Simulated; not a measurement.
# YbI2 (P-3m1): further runs, part 2 of 2

Earlier steps stand in the parts before.

## (3) Single point, PBEsol, collinear spin, ferromagnetic start, 43.11 Å³/atom (volume scaled by 0.96)

input.yaml

```yaml
crystal:
  lattice:
    - [4.4349380146, 0.0, 0.0]
    - [-2.2174690073, 3.8407689848, 0.0]
    - [0.0, 0.0, 7.593005302]
  atoms:
    - { symbol: Yb, position: [0.0, 0.0, 0.0], spin: 1.0 }
    - { symbol: I, position: [0.6666666667, 0.3333333333, 0.230881] }
    - { symbol: I, position: [0.3333333333, 0.6666666667, 0.769119] }
hamiltonian:
  xc: pbesol
  pseudopotentials: { kind: paw }
magnetization:
  spin_polarized: true
kpoints:
  mp_grid: { grid: [7, 7, 4] }
scf:
  occupations: { method: fermi_dirac, width: 0.05 }
output:
  forces: true
  stress: true
  eigenvalues: true
```

Potentials or basis: built-in PAW.

Launch:

```bash
dft run input.yaml --threads 2 --pin off --max-ram 5632MiB --backend cpu --events-out ev --progress --plain --runs-dir out
```

It took 6 s on 2 threads of Intel Xeon 6975P-C (Granite Rapids), shared host; peak memory 0.56 GiB.

The run converged. Its results:

| Quantity | Value |
| --- | --- |
| Free energy | -28545.5714 eV |
| Pressure | -0.5 GPa |
| Largest force | 0.003 eV/Å |
| Band gap on the k mesh | 0.84 eV, indirect (least direct gap 0.88 eV) |
| Net moment | 0.00 μB per cell |
| Absolute moment | 0.00 μB per cell |

Caveat: odd divisions of the mesh miss points on the zone boundary, where band edges often lie, so the gap on the mesh can be too wide; spin-orbit coupling is left out, which moves the levels of the heavy elements; this functional lacks dispersion, which binds the layers, so the pressure and a relaxed spacing across them are unreliable; without U or exact exchange the f levels are misplaced, which can shift volumes; the PAW data sets come from PBE, with cores solved anew for the run's functional, which leaves a small shift of forces and pressure; the starting moments weren't kept.

## (4) Single point, PBEsol, collinear spin, ferromagnetic start, 44.01 Å³/atom (volume scaled by 0.98)

input.yaml, as its differences from that of step 3:

```diff
@@ -2,5 +2,5 @@
   lattice:
-    - [4.4349380146, 0.0, 0.0]
-    - [-2.2174690073, 3.8407689848, 0.0]
-    - [0.0, 0.0, 7.593005302]
+    - [4.4655247605, 0.0, 0.0]
+    - [-2.2327623803, 3.8672578838, 0.0]
+    - [0.0, 0.0, 7.6453725106]
   atoms:
```

Launch:

```bash
dft run input.yaml --threads 2 --pin off --max-ram 5632MiB --backend cpu --events-out ev --progress --plain --runs-dir out
```

Run time: 7 s. Hardware: 2 threads of Intel Xeon 6975P-C (Granite Rapids), shared host; peak memory 0.56 GiB.

Results (log left out):

* Free energy: -28545.5599 eV
* Pressure: -0.9 GPa
* Largest force: 0.100 eV/Å
* Band gap on the k mesh: 0.88 eV, indirect (least direct gap 0.91 eV)
* Net moment: 0.00 μB per cell
* Absolute moment: 0.00 μB per cell

Caveat: odd divisions of the mesh miss points on the zone boundary, where band edges often lie, so the gap on the mesh can be too wide; spin-orbit coupling is left out, which moves the levels of the heavy elements; this functional lacks dispersion, which binds the layers, so the pressure and a relaxed spacing across them are unreliable; without U or exact exchange the f levels are misplaced, which can shift volumes; the PAW data sets come from PBE, with cores solved anew for the run's functional, which leaves a small shift of forces and pressure; the starting moments weren't kept.

## (5) Single point, PBEsol, collinear spin, ferromagnetic start, 44.91 Å³/atom

input.yaml, as its differences from that of step 4:

```diff
@@ -2,5 +2,5 @@
   lattice:
-    - [4.4655247605, 0.0, 0.0]
-    - [-2.2327623803, 3.8672578838, 0.0]
-    - [0.0, 0.0, 7.6453725106]
+    - [4.4956981404, 0.0, 0.0]
+    - [-2.2478490702, 3.8933887973, 0.0]
+    - [0.0, 0.0, 7.697032]
   atoms:
@@ -22 +22,5 @@
   eigenvalues: true
+  write_density: true
+  write_potential: true
+  elf: true
+  volumetric_format: npy
```

Launch:

```bash
dft run input.yaml --threads 2 --pin off --max-ram 5632MiB --backend cpu --events-out ev --progress --plain --runs-dir out
```

Run time: 7.6 s. Hardware: 2 threads of Intel Xeon 6975P-C (Granite Rapids), shared host; peak memory 0.58 GiB.

It converged, with:

```
Free energy            : -28545.5418 eV
Pressure               : -1.3 GPa
Largest force          : 0.190 eV/Å
Band gap on the k mesh : 0.91 eV, indirect (least direct gap 0.94 eV)
Net moment             : 0.00 μB per cell
Absolute moment        : 0.00 μB per cell
```

Caveat: odd divisions of the mesh miss points on the zone boundary, where band edges often lie, so the gap on the mesh can be too wide; spin-orbit coupling is left out, which moves the levels of the heavy elements; this functional lacks dispersion, which binds the layers, so the pressure and a relaxed spacing across them are unreliable; without U or exact exchange the f levels are misplaced, which can shift volumes; the PAW data sets come from PBE, with cores solved anew for the run's functional, which leaves a small shift of forces and pressure; the starting moments weren't kept.

## (6) Single point, PBEsol, collinear spin, ferromagnetic start, 45.81 Å³/atom (volume scaled by 1.02)

input.yaml, as its differences from that of step 5:

```diff
@@ -2,5 +2,5 @@
   lattice:
-    - [4.4956981404, 0.0, 0.0]
-    - [-2.2478490702, 3.8933887973, 0.0]
-    - [0.0, 0.0, 7.697032]
+    - [4.5254718435, 0.0, 0.0]
+    - [-2.2627359217, 3.9191735805, 0.0]
+    - [0.0, 0.0, 7.7480072074]
   atoms:
@@ -22,5 +22 @@
   eigenvalues: true
-  write_density: true
-  write_potential: true
-  elf: true
-  volumetric_format: npy
```

Potentials or basis: built-in PAW.

Launch:

```bash
dft run input.yaml --threads 2 --pin off --max-ram 5632MiB --backend cpu --events-out ev --progress --plain --runs-dir out
```

Wall time 6.8 s (2 threads of Intel Xeon 6975P-C (Granite Rapids), shared host); peak memory 0.58 GiB.

Results (log left out):

```
Free energy            : -28545.5177 eV
Pressure               : -1.6 GPa
Largest force          : 0.272 eV/Å
Band gap on the k mesh : 0.95 eV, indirect (least direct gap 0.98 eV)
Net moment             : 0.00 μB per cell
Absolute moment        : 0.00 μB per cell
```

Caveat: odd divisions of the mesh miss points on the zone boundary, where band edges often lie, so the gap on the mesh can be too wide; spin-orbit coupling is left out, which moves the levels of the heavy elements; this functional lacks dispersion, which binds the layers, so the pressure and a relaxed spacing across them are unreliable; without U or exact exchange the f levels are misplaced, which can shift volumes; the PAW data sets come from PBE, with cores solved anew for the run's functional, which leaves a small shift of forces and pressure; the starting moments weren't kept.

## (7) Single point, PBEsol, collinear spin, ferromagnetic start, 46.70 Å³/atom (volume scaled by 1.04)

input.yaml, as its differences from that of step 6:

```diff
@@ -2,5 +2,5 @@
   lattice:
-    - [4.5254718435, 0.0, 0.0]
-    - [-2.2627359217, 3.9191735805, 0.0]
-    - [0.0, 0.0, 7.7480072074]
+    - [4.5548588477, 0.0, 0.0]
+    - [-2.2774294238, 3.9446234727, 0.0]
+    - [0.0, 0.0, 7.7983203523]
   atoms:
```

Launch:

```bash
dft run input.yaml --threads 2 --pin off --max-ram 5632MiB --backend cpu --events-out ev --progress --plain --runs-dir out
```

Wall time 6.7 s (2 threads of Intel Xeon 6975P-C (Granite Rapids), shared host); peak memory 0.59 GiB.

The run converged. Its results:

* Free energy: -28545.4885 eV
* Pressure: -1.9 GPa
* Largest force: 0.349 eV/Å
* Band gap on the k mesh: 0.97 eV, direct
* Net moment: 0.00 μB per cell
* Absolute moment: 0.00 μB per cell

Caveat: odd divisions of the mesh miss points on the zone boundary, where band edges often lie, so the gap on the mesh can be too wide; spin-orbit coupling is left out, which moves the levels of the heavy elements; this functional lacks dispersion, which binds the layers, so the pressure and a relaxed spacing across them are unreliable; without U or exact exchange the f levels are misplaced, which can shift volumes; the PAW data sets come from PBE, with cores solved anew for the run's functional, which leaves a small shift of forces and pressure; the starting moments weren't kept.

## (8) Single point, PBEsol, collinear spin, ferromagnetic start, 47.60 Å³/atom (volume scaled by 1.06)

input.yaml, as its differences from that of step 7:

```diff
@@ -2,5 +2,5 @@
   lattice:
-    - [4.5548588477, 0.0, 0.0]
-    - [-2.2774294238, 3.9446234727, 0.0]
-    - [0.0, 0.0, 7.7983203523]
+    - [4.5838714697, 0.0, 0.0]
+    - [-2.2919357348, 3.9697491404, 0.0]
+    - [0.0, 0.0, 7.8479925218]
   atoms:
```

Launch:

```bash
dft run input.yaml --threads 2 --pin off --max-ram 5632MiB --backend cpu --events-out ev --progress --plain --runs-dir out
```

It took 7.5 s on 2 threads of Intel Xeon 6975P-C (Granite Rapids), shared host; peak memory 0.59 GiB.

Results (log left out):

```yaml
Free_energy: -28545.4546 eV
Pressure: -2.1 GPa
Largest_force: 0.419 eV/Å
Band_gap_on_the_k_mesh: 0.93 eV, direct
Net_moment: 0.00 μB per cell
Absolute_moment: 0.00 μB per cell
```

Caveat: odd divisions of the mesh miss points on the zone boundary, where band edges often lie, so the gap on the mesh can be too wide; spin-orbit coupling is left out, which moves the levels of the heavy elements; this functional lacks dispersion, which binds the layers, so the pressure and a relaxed spacing across them are unreliable; without U or exact exchange the f levels are misplaced, which can shift volumes; the PAW data sets come from PBE, with cores solved anew for the run's functional, which leaves a small shift of forces and pressure; the starting moments weren't kept.

## (9) Equation of state, PBEsol, collinear spin, ferromagnetic start

Potentials or basis: built-in PAW.

This step only gathers the single runs of the series.

Results:

```
Equilibrium volume                        : 42.20 Å³/atom (rough: see the caveat)
Bulk modulus at fixed shape and positions : 23 GPa (rough)
```

Energy against volume, from the lowest point:
```
volume (Å³/atom)  energy (meV/atom)
          42.214               0.00
          43.112               1.37
          44.010               5.22
          44.908              11.26
          45.807              19.27
          46.705              29.02
          47.603              40.32
```

Caveat: the minimum lies near or beyond the end of the volumes run; the cell was scaled at fixed shape and fractional positions, which overstates the stiffness of a crystal with free parameters, most of all of layers and chains; spin-orbit coupling is left out, which moves the levels of the heavy elements; this functional lacks dispersion, which binds the layers, so the pressure and a relaxed spacing across them are unreliable; without U or exact exchange the f levels are misplaced, which can shift volumes. The state reached can hang on the start; a lower one may exist.
